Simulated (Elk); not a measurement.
# CdTe (F-43m) in Elk: further runs

Runs on CdTe. Level: TB-mBJ. Tasks: band structure.

Everything below comes from runs of Elk 11.2.3 (patched build). Logs are shortened: lines on timing, memory, paths and dates and some standing lists are left out, and cuts for length are marked.

**The experiment to reproduce.**

From a printed reference work, data compilation, for a bulk crystal of CdTe at 0 K: band gap 1.607 eV.

The results are compared with them further down.

### 1 The structure

Symmetry: F-43m, No. 216, cubic system. The conventional cell has a = 6.410 Å, b = 6.410 Å, c = 6.410 Å, α = 90.00°, β = 90.00°, γ = 90.00°. Te (site symmetry -43m) is surrounded by 4 Cd at 2.78 Å. Around Cd (site symmetry -43m) lie 4 Te at 2.78 Å.

### 2 Band structure, TB-mBJ

File elk.in:

```
tasks
  0
  21
  33
  43
  53

xctype
  100 208 12

rgkmax
  8.0

gmaxvr
  14.0

lmaxapw
  9

lmaxo
  8

nrmtscf
  2

nempty
  8

epsengy
  0.01

maxscl
  80

stype
  3

swidth
  0.001837466

metagga
  .true.

plot1d
  10 80
  0.0 0.0 0.0
  0.5 0.0 0.5
  0.5 0.25 0.75
  0.375 0.375 0.75
  0.0 0.0 0.0
  0.5 0.5 0.5
  0.625 0.25 0.625
  0.5 0.25 0.75
  0.5 0.5 0.5
  0.375 0.375 0.75

plot3d
  0 0 0
  1 0 0
  0 1 0
  0 0 1
  23 23 23

tshift
  .false.

sppath
  './'

avec
  0.00000000000 6.05657222943 6.05657222943
  6.05657222943 0.00000000000 6.05657222943
  6.05657222943 6.05657222943 0.00000000000

atoms
  2
  'Te.in'
  1
  0.7500000000 0.7500000000 0.7500000000   0.000 0.000 0.000
  'Cd.in'
  1
  0.0000000000 0.0000000000 0.0000000000   0.000 0.000 0.000

ngridk
  7 7 7
```

File Te.in:

```
 'Te'                                       : spsymb
 'tellurium'                                : spname
  -52.0000                                  : spzn
   232600.5708                              : spmass
  0.277350E-06    2.5100    40.9670    600    : rminsp, rmt, rmaxsp, nrmt
  17                                        : nstsp
   1   0   1   2.00000  T                   : nsp, lsp, ksp, occsp, spcore
   2   0   1   2.00000  T
   2   1   1   2.00000  T
   2   1   2   4.00000  T
   3   0   1   2.00000  T
   3   1   1   2.00000  T
   3   1   2   4.00000  T
   3   2   2   4.00000  T
   3   2   3   6.00000  T
   4   0   1   2.00000  T
   4   1   1   2.00000  T
   4   1   2   4.00000  T
   4   2   2   4.00000  F
   4   2   3   6.00000  F
   5   0   1   2.00000  F
   5   1   1   2.00000  F
   5   1   2   2.00000  F
   1                                        : apword
    0.1500   0  F                           : apwe0, apwdm, apwve
   0                                        : nlx
   5                                        : nlorb
   0   2                                    : lorbl, lorbord
    0.1500   0  F                           : lorbe0, lorbdm, lorbve
    0.1500   1  F
   1   2                                    : lorbl, lorbord
    0.1500   0  F                           : lorbe0, lorbdm, lorbve
    0.1500   1  F
   2   2                                    : lorbl, lorbord
    0.1500   0  F                           : lorbe0, lorbdm, lorbve
    0.1500   1  F
   2   2                                    : lorbl, lorbord
    0.1500   0  F                           : lorbe0, lorbdm, lorbve
   -1.5022   0  T
   0   2                                    : lorbl, lorbord
    0.1500   0  F                           : lorbe0, lorbdm, lorbve
   -0.5594   0  T
```

File Cd.in:

```
 'Cd'                                       : spsymb
 'cadmium'                                  : spname
  -48.0000                                  : spzn
   204912.7176                              : spmass
  0.288675E-06    2.5100    41.8471    600    : rminsp, rmt, rmaxsp, nrmt
  15                                        : nstsp
   1   0   1   2.00000  T                   : nsp, lsp, ksp, occsp, spcore
   2   0   1   2.00000  T
   2   1   1   2.00000  T
   2   1   2   4.00000  T
   3   0   1   2.00000  T
   3   1   1   2.00000  T
   3   1   2   4.00000  T
   3   2   2   4.00000  T
   3   2   3   6.00000  T
   4   0   1   2.00000  T
   4   1   1   2.00000  F
   4   1   2   4.00000  F
   4   2   2   4.00000  F
   4   2   3   6.00000  F
   5   0   1   2.00000  F
   1                                        : apword
    0.1500   0  F                           : apwe0, apwdm, apwve
   0                                        : nlx
   5                                        : nlorb
   0   2                                    : lorbl, lorbord
    0.1500   0  F                           : lorbe0, lorbdm, lorbve
    0.1500   1  F
   1   2                                    : lorbl, lorbord
    0.1500   0  F                           : lorbe0, lorbdm, lorbve
    0.1500   1  F
   2   2                                    : lorbl, lorbord
    0.1500   0  F                           : lorbe0, lorbdm, lorbve
    0.1500   1  F
   1   2                                    : lorbl, lorbord
    0.1500   0  F                           : lorbe0, lorbdm, lorbve
   -2.3934   0  T
   2   2                                    : lorbl, lorbord
    0.1500   0  F                           : lorbe0, lorbdm, lorbve
   -0.4270   0  T
```

Potentials or basis: APW+lo.

Command:

```console
$ OMP_NUM_THREADS=4 elk
```

INFO.OUT:

```text
┌─────────────────────────┐
│ Elk code version 11.2.3 │
└─────────────────────────┘

All units are atomic (Hartree, Bohr, etc.)

┌─────────────────────────────────────────────────┐
│ Ground-state run starting from atomic densities │
└─────────────────────────────────────────────────┘

Lattice vectors :
   0.000000000       6.056572229       6.056572229
   6.056572229       0.000000000       6.056572229
   6.056572229       6.056572229       0.000000000

Reciprocal lattice vectors :
 -0.5187080306      0.5187080306      0.5187080306
  0.5187080306     -0.5187080306      0.5187080306
  0.5187080306      0.5187080306     -0.5187080306

Unit cell volume      :    444.3351787
Brillouin zone volume :   0.5582502249

Muffin-tin inner radius fraction :   0.1000000000E-01

Nuclei treated as point charges

Species : 1 (Te)
 parameters loaded from : Te.in
 name : tellurium
 nuclear charge    :   -52.00000000
 electronic charge :    52.00000000
 atomic mass :    232600.5708
 muffin-tin radius :    2.510000000
 number of radial points in muffin-tin :   1797
 inner part over the whole radius :   0.9941217458E-02
 number on inner part of muffin-tin    :   1185
 approximate nuclear radius :   0.8944870508E-04
 number of mesh points to nuclear radius :    438
 atomic positions (lattice), magnetic fields (Cartesian) :
  1 :   0.75000000  0.75000000  0.75000000    0.00000000  0.00000000  0.00000000

Species : 2 (Cd)
 parameters loaded from : Cd.in
 name : cadmium
 nuclear charge    :   -48.00000000
 electronic charge :    48.00000000
 atomic mass :    204912.7176
 muffin-tin radius :    2.510000000
 number of radial points in muffin-tin :   1797
 inner part over the whole radius :   0.9941217458E-02
 number on inner part of muffin-tin    :   1185
 approximate nuclear radius :   0.8708852602E-04
 number of mesh points to nuclear radius :    434
 atomic positions (lattice), magnetic fields (Cartesian) :
  1 :   0.00000000  0.00000000  0.00000000    0.00000000  0.00000000  0.00000000

Total number of atoms per unit cell :    2
Total muffin-tin volume :    132.4767818
 ratio of muffin-tin to unit cell volume :   0.2981460576

Spin treatment :
 spin-unpolarised

Number of Bravais lattice symmetries :   48
Number of crystal symmetries         :   24
Crystal has no inversion symmetry
Complex Hermitian eigensolver will be used

k-point grid :      7     7     7
k-point offset :    0.000000000       0.000000000       0.000000000
k-point set is reduced with full crystal symmetry group
Total number of k-points :       30

Muffin-tin radius times maximum |G+k| :    8.000000000
 using average radius
Maximum |G+k| for APW functions       :    3.187250996
Maximum (1/2)|G+k|²                   :    5.079284456
Maximum |G| for potential and density :    16.00000000
Constant for pseudocharge density :   10
 order of it for each species :   17  17
 order of it for pair densities of each species (exact exchange by exxq0 0: 19) :   13  13
Radial integration step length :    1

G-vector grid sizes :     45    45    45
Number of G-vectors :    30731

Maximum angular momentum used for
 APW functions            :    9
 outer part of muffin-tin :    8
 inner part of muffin-tin :    2

Total nuclear charge    :   -100.0000000
Total core charge       :    66.00000000
Total valence charge    :    34.00000000
Total excess charge     :    0.000000000
Total electronic charge :    100.0000000

Effective Wigner radius, rₛ :    1.019860323

Number of empty states         :     16
Total number of valence states :     34
Total number of core states    :     66

Third-order local-orbitals added for an l without core states : T
Total number of local-orbitals :     32

Using Libxc version 7.0.0
Exchange-correlation functional :    100   208    12
 mgga_x_tb09; lda_c_pw
 gradient requirement :    6
 meta-GGA
 potential-only functional

Smearing type :    3
[... 16 lines left out ...]

Energies :
 Fermi                       :    -0.54975286882334
 sum of occupied eigenvalues :     -7926.3385596276
 electron kinetic            :      13512.708691079
 core electron kinetic       :      13041.051825036
 Coulomb                     :     -25556.817679183
 Coulomb potential           :     -20257.296108029
 nuclear-nuclear             :     -1113.0162659710
 electron-nuclear            :     -28648.884752462
 Madelung                    :     -15428.169625169
 xc potential                :     -1181.7511426778
 exchange                    :      0.0000000000000
 correlation                 :      0.0000000000000
 electron entropic           :    -0.88247723948075E-09
 total energy                :     -12044.108988105

Density of states at Fermi energy :   0.1604040451E-04
 (states/Hartree/unit cell)

Estimated indirect band gap :   0.5336607369E-01
 from k-point 1 to k-point 1
Estimated direct band gap   :   0.5336607369E-01
 at k-point 1

Charges :
 core                        :    66.00000000
 valence                     :    34.00000000
 interstitial                :    1.457592032
 muffin-tins (core leakage)
  species : 1 (Te)
   atom 1                    :    51.76791124     (  0.1475873074E-03)
  species : 2 (Cd)
   atom 1                    :    46.77449672     (  0.1100740721E-03)
 total in muffin-tins        :    98.54240797
 total calculated charge     :    99.99987492
 total charge                :    100.0000000
 error                       :   0.1250783594E-03

Tran-Blaha '09 constant c :    1.455982871

┌─────────────────┐
│ Loop number : 2 │
└─────────────────┘

Energies :
 Fermi                       :    -0.53966317736775
 sum of occupied eigenvalues :     -7919.9596503637
 electron kinetic            :      13298.140423554
 core electron kinetic       :      12853.373280366
 Coulomb                     :     -25550.747653582
 Coulomb potential           :     -20255.837559821
 nuclear-nuclear             :     -1113.0162659710
 electron-nuclear            :     -28638.192353885
 Madelung                    :     -15422.828873672
 xc potential                :     -962.26251409634
 exchange                    :      0.0000000000000
 correlation                 :      0.0000000000000
 electron entropic           :    -0.97572062844722E-09
 total energy                :     -12252.607230029

Density of states at Fermi energy :   0.1788399118E-04
 (states/Hartree/unit cell)

Estimated indirect band gap :   0.5288406605E-01
 from k-point 1 to k-point 1
Estimated direct band gap   :   0.5288406605E-01
 at k-point 1

Charges :
 core                        :    66.00000000
 valence                     :    34.00000000
 interstitial                :    1.484817215
 muffin-tins (core leakage)
  species : 1 (Te)
   atom 1                    :    51.73751427     (  0.1515504365E-03)
  species : 2 (Cd)
   atom 1                    :    46.77766851     (  0.1126726049E-03)
 total in muffin-tins        :    98.51518279
 total calculated charge     :    99.99986941
 total charge                :    100.0000000
 error                       :   0.1305850554E-03

Tran-Blaha '09 constant c :    1.452031150

RMS change in Kohn-Sham potential (target) :    1158.144124     (   1000000.000    )
Absolute change in total energy (target)   :    208.4982419     (  0.1000000000E-05)

[... 47 loops left out; their totals and residuals stand in TOTENERGY.OUT and RMSDVS.OUT ...]

┌──────────────────┐
│ Loop number : 50 │
└──────────────────┘

Energies :
 Fermi                       :     0.17776841366375
 sum of occupied eigenvalues :     -7506.2898198129
 electron kinetic            :      13065.784419992
 core electron kinetic       :      12716.682068554
 Coulomb                     :     -25127.426007522
 Coulomb potential           :     -20123.750670064
 nuclear-nuclear             :     -1113.0162659710
 electron-nuclear            :     -27925.836717610
 Madelung                    :     -15065.550672490
 xc potential                :     -448.32356974138
 exchange                    :      0.0000000000000
 correlation                 :      0.0000000000000
 electron entropic           :    -0.43476642649256E-11
 total energy                :     -12061.641587530

Density of states at Fermi energy :   0.6167427773E-07
 (states/Hartree/unit cell)

Estimated indirect band gap :   0.7299601028E-01
 from k-point 1 to k-point 1
Estimated direct band gap   :   0.7299601028E-01
 at k-point 1

Charges :
 core                        :    66.00000000
 valence                     :    34.00000000
 interstitial                :    3.677764577
 muffin-tins (core leakage)
  species : 1 (Te)
   atom 1                    :    49.88420350     (  0.6390585586E-03)
  species : 2 (Cd)
   atom 1                    :    46.43803192     (  0.3706295572E-03)
 total in muffin-tins        :    96.32223542
 total calculated charge     :    99.99906769
 total charge                :    100.0000000
 error                       :   0.9323064580E-03

Tran-Blaha '09 constant c :    1.242576200

RMS change in Kohn-Sham potential (target) :   0.8451716734E-02 (   1000000.000    )
Absolute change in total energy (target)   :   0.5322090146E-06 (  0.1000000000E-05)

Convergence targets achieved

┌──────────────────┐
│ Loop number : 51 │
└──────────────────┘

Energies :
 Fermi                       :     0.17776842203619
 sum of occupied eigenvalues :     -7506.2898168508
 electron kinetic            :      13065.784418869
 core electron kinetic       :      12716.682067707
 Coulomb                     :     -25127.426002862
 Coulomb potential           :     -20123.750665499
 nuclear-nuclear             :     -1113.0162659710
 electron-nuclear            :     -27925.836712888
 Madelung                    :     -15065.550670113
 xc potential                :     -448.32357022060
 exchange                    :      0.0000000000000
 correlation                 :      0.0000000000000
 electron entropic           :    -0.43476609113664E-11
 total energy                :     -12061.641583993

Density of states at Fermi energy :   0.6167422465E-07
 (states/Hartree/unit cell)

Estimated indirect band gap :   0.7299602366E-01
 from k-point 1 to k-point 1
Estimated direct band gap   :   0.7299602366E-01
 at k-point 1

Charges :
 core                        :    66.00000000
 valence                     :    34.00000000
 interstitial                :    3.677764590
 muffin-tins (core leakage)
  species : 1 (Te)
   atom 1                    :    49.88420350     (  0.6390585591E-03)
  species : 2 (Cd)
   atom 1                    :    46.43803191     (  0.3706295581E-03)
 total in muffin-tins        :    96.32223541
 total calculated charge     :    99.99906769
 total charge                :    100.0000000
 error                       :   0.9323064582E-03

Tran-Blaha '09 constant c :    1.242576208

┌──────────────────────────────┐
│ Self-consistent loop stopped │
└──────────────────────────────┘

Warning : core states of species 1 leak from the muffin-tin :   0.6390585591E-03

Warning : core states of species 2 leak from the muffin-tin :   0.3706295581E-03

Wrote STATE.OUT
```

Wall time 3.5 min (4 threads of Arm Neoverse V1, shared host); peak memory 0.33 GiB.

Results:

```yaml
Band_gap_on_the_k_mesh: 1.99 eV, direct
Band_gap_along_the_path: 1.99 eV, direct
```

Levels at the corners of the path, in eV from the valence-band top:
```tsv
point	band 14	band 15	band 16	band 17	band 18	band 19	band 20	band 21
Γ	-8.27	0.00	0.00	0.00	1.99	5.23	5.23	5.23
X	-7.67	-4.01	-1.79	-1.79	3.24	3.30	9.80	10.13
W	-7.60	-3.86	-2.25	-2.08	4.95	5.18	6.36	6.85
K	-7.63	-3.90	-2.45	-1.48	3.55	5.14	8.04	8.07
Γ	-8.27	0.00	0.00	0.00	1.99	5.23	5.23	5.23
L	-7.85	-4.17	-0.73	-0.73	2.72	5.71	5.71	7.95
U	-7.63	-3.90	-2.45	-1.48	3.55	5.14	8.04	8.07
W	-7.60	-3.86	-2.25	-2.08	4.95	5.18	6.36	6.85
L	-7.85	-4.17	-0.73	-0.73	2.72	5.71	5.71	7.95
K	-7.63	-3.90	-2.45	-1.48	3.55	5.14	8.04	8.07
```

Caveat: this is a model potential without an energy functional, so only levels have meaning; spin-orbit coupling is left out, which moves the levels of the heavy elements; some core charge leaks from the spheres.

(Continued in part 2 of 2.)
